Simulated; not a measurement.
Calculated with an electronic-structure code: NaSbF₆, single run

input.yaml:

```yaml
crystal:
  lattice:
    - [0.0, 4.08357, 4.08357]
    - [4.08357, 0.0, 4.08357]
    - [4.08357, 4.08357, 0.0]
  atoms:
    - { symbol: Sb, position: [0.0, 0.0, 0.0] }
    - { symbol: F, position: [0.783, 0.217, 0.217] }
    - { symbol: F, position: [0.217, 0.783, 0.217] }
    - { symbol: F, position: [0.217, 0.783, 0.783] }
    - { symbol: F, position: [0.783, 0.217, 0.783] }
    - { symbol: F, position: [0.217, 0.217, 0.783] }
    - { symbol: F, position: [0.783, 0.783, 0.217] }
    - { symbol: Na, position: [0.5, 0.5, 0.5] }
  symmetry: { tolerance: 0.0003 }
kpoints:
  mp_grid: { grid: [4, 4, 4], shift: [0, 0, 0] }
magnetization:
  spin_polarized: false
scf:
  occupations: { method: fermi_dirac, width: 0.0646 }
  n_extra_bands: 4
hamiltonian:
  pseudopotentials: { kind: paw }
  xc: r2scan
basis:
  ecutwfc: 500
output:
  forces: true
  stress: true
  eigenvalues: true
```

The command:

```bash
dft run input.yaml --threads 1 --pin off --max-ram 2560MiB --backend cpu --events-out ev --progress --plain --runs-dir out
```

Origin of the cell: a database entry, scaled a little.

Output (shortened):

```
scf.n_extra_bands = 4 over 33 filled bands (N_el = 66.0): the run solves 37 bands
Pseudopotentials: kind: paw
Pseudopotential: Sb, paw, valence charge 15, recommended cutoff 500 eV (meta_gga), Sb.paw
Pseudopotential: F, paw, valence charge 7, recommended cutoff 500 eV (meta_gga), F.paw
Pseudopotential: Na, paw, valence charge 9, recommended cutoff 500 eV (meta_gga), Na.paw
Functional definition: r2SCAN
  exchange = r2scan_x(k0 = k0, k1 = k1, a1 = a1)
  correlation = r2scan_c
Crystal: 8 atoms, lattice volume = 136.192 Å³
Basis set: ecut = 500 eV, 3479 PW (Γ), exchange–correlation on 180×180×180 points (64 copies of the dense FFT grid, shifted against one another)
Bands: 37, of which v1, the nominal top of the filled ones, is band 33 counted from 1 (32 counted from 0)
[… 12 lines left out …]
Initial density: superposition of atomic densities (neutral atoms: chi_scale 0, normalization atom), corrected by the library's trained network
Functional: x = r2scan, c = r2scan; τ floored in thin density (d = 2e-4 eV/Å³)
SCF iter   1: F=—  HF=-12849.026101 eV  Δρ=9.48e-3  dr2=8.79e-2  dr2_τ=4.04e-1
SCF iter   2: F=—  HF=-12849.163486 eV  Δρ=4.38e-3  dr2=1.05e-2  dr2_τ=2.08e-3
SCF iter   3: F=—  HF=-12849.164574 eV  Δρ=1.51e-3  dr2=1.49e-3  dr2_τ=2.03e-4
SCF iter   4: F=—  HF=-12849.164599 eV  Δρ=2.44e-4  dr2=4.53e-5  dr2_τ=6.11e-6
SCF iter   5: F=—  HF=-12849.164696 eV  Δρ=5.79e-5  dr2=4.10e-6  dr2_τ=7.09e-7
SCF iter   6: F=—  HF=-12849.164701 eV  Δρ=1.02e-5  dr2=1.37e-7  dr2_τ=1.63e-8
SCF iter   7: F=-12849.164702 eV  HF=-12849.164701 eV  Δρ=3.55e-6  dr2=1.56e-8  dr2_τ=1.28e-9
SCF 1 converged in 7 iterations: F = -12849.164702 eV  dr2 = 1.56e-8
SCF converged after 7 iterations
Free energy (F): -12849.164702 eV
Harris-Foulkes:  -12849.164701 eV  (|F-HF|=7.07e-8)
Internal energy: -12849.164702 eV  (E = F + TS)
E sigma→0 (E₀):  -12849.164702 eV
Fermi energy:    1.954281 eV
--- Per-component energies (eV) ---
  E_band       = -938.514046
  E_kinetic    = 1596.530185
  E_local      = -8987.362831  (includes V_loc(G=0)·N_el)
  E_nonlocal   = 936.248301
  E_hartree    = 3659.544280
  E_xc         = -640.191791
  E_vxc        = -856.832879  (∫ρ·V_xc dr)
  E_paw        = -6109.526762  (= ΣΔE_a)
  E_vpaw       = -1010.030602  (= ΣTr[D̂ρ^β])
  E_aug_tail   = 0.006934  (compensation charges beyond the density's cutoff)
  E_vtau       = 63.841741  (kinetic-family band-sum trace: ∫τ·v_τ [+ j·A + Jᵃ·Aᵃ] dr)
  E_ewald      = -3304.704437
  E_core_change = 0.291421  (= ΣΔE_core)
  E_smearing   = -0.000000  (= −TS)
  Σ components = -12849.164702   (vs F -12849.164702, Δ=0.00e0)
--- Forces (eV/Å), atoms counted from 1 ---
  atom   1  Sb    -0.000000     0.000000    -0.000000
  atom   2  F      4.744178    -0.000000    -0.000000
  atom   3  F     -0.000000     4.744178    -0.000000
  atom   4  F     -4.744178     0.000000    -0.000000
  atom   5  F     -0.000000    -4.744178     0.000000
  atom   6  F     -0.000000     0.000000     4.744178
  atom   7  F      0.000000    -0.000000    -4.744178
  atom   8  Na     0.000000    -0.000000     0.000000
  max |Σ_I F_I| component: 8.88e-16 eV/Å
--- Stress (GPa, compression-positive) ---
       18.958810       0.000000      -0.000000
       -0.000000      18.958810       0.000000
       -0.000000       0.000000      18.958810
  P = ⅓ Tr σ = 18.9588 GPa (189.588 kbar)
```

Caveats: no spin-orbit coupling, though heavy elements are present.

Time: 7.2 s on 1 thread of Arm Neoverse V2, with other jobs on the host, peak memory 0.76 GiB, from the program's own first density.
